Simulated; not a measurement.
## HfPbO3: band structure with PBEsol

HfPbO3:

```
CELL_PARAMETERS angstrom
4.15548 0.00000 0.00000
0.00000 4.15548 0.00000
0.00000 0.00000 4.15548
ATOMIC_POSITIONS crystal
Pb 0.00000 0.00000 0.00000
Hf 0.50000 0.50000 0.50000
O 0.50000 0.50000 0.00000
O 0.50000 0.00000 0.50000
O 0.00000 0.50000 0.50000
```

The cell comes from a database or a generator and needn't be the stable form of this composition.

| Quantity | Value |
| --- | --- |
| Program | unnamed code |
| Task | band structure |
| Functional | PBEsol |
| Potentials or basis | built-in PAW |
| Cutoff | 420 eV (not typed: the program's choice for these potentials) |
| k mesh | 7 × 7 × 7 |
| Occupations | fermi-dirac, width 0.05 eV |
| Spin | no spin polarisation |
| Path | [["G", "X", "M", "G", "R", "X"], ["M", "R"]] |
| Points for each segment of the path | 14 |

```yaml
Pressure: -4.4 GPa
Band_gap_on_the_k_mesh: 2.62 eV, indirect (least direct gap 2.74 eV)
Band_gap_along_the_path: 2.32 eV, indirect (least direct gap 2.36 eV)
```

Levels at the corners of the path, in eV from the valence-band top:
```tsv
point	band 25	band 26	band 27	band 28	band 29	band 30	band 31	band 32	band 33	band 34
Γ	-0.95	-0.95	-0.39	-0.39	-0.39	4.15	4.15	4.15	6.43	6.43
X	-1.71	-1.20	-0.42	-0.42	-0.04	2.32	4.21	5.16	5.16	7.16
M	-2.05	-2.05	-1.57	-0.97	0.00	4.32	4.42	4.42	6.46	6.46
Γ	-0.95	-0.95	-0.39	-0.39	-0.39	4.15	4.15	4.15	6.43	6.43
R	-3.84	-3.84	-0.02	-0.02	-0.02	5.69	5.69	5.69	7.93	7.93
X	-1.71	-1.20	-0.42	-0.42	-0.04	2.32	4.21	5.16	5.16	7.16
M	-2.05	-2.05	-1.57	-0.97	0.00	4.32	4.42	4.42	6.46	6.46
R	-3.84	-3.84	-0.02	-0.02	-0.02	5.69	5.69	5.69	7.93	7.93
```

Wall time 7.8 s on 2 threads of Arm Neoverse V2, on a shared host, peak memory 0.43 GiB.

Caveat: the k mesh misses the band edges, so the gap on the mesh is wider than the one along the path; the pressure holds a Pulay correction of +0.6 GPa for the finite cutoff; spin-orbit coupling is left out, which as a rule narrows the gap of such compounds by several tenths of an eV; the PAW data sets come from PBE, with cores solved anew for the run's functional, which leaves a small shift of forces and pressure. PBEsol gaps usually lie below the measured ones, often by a third to a half.
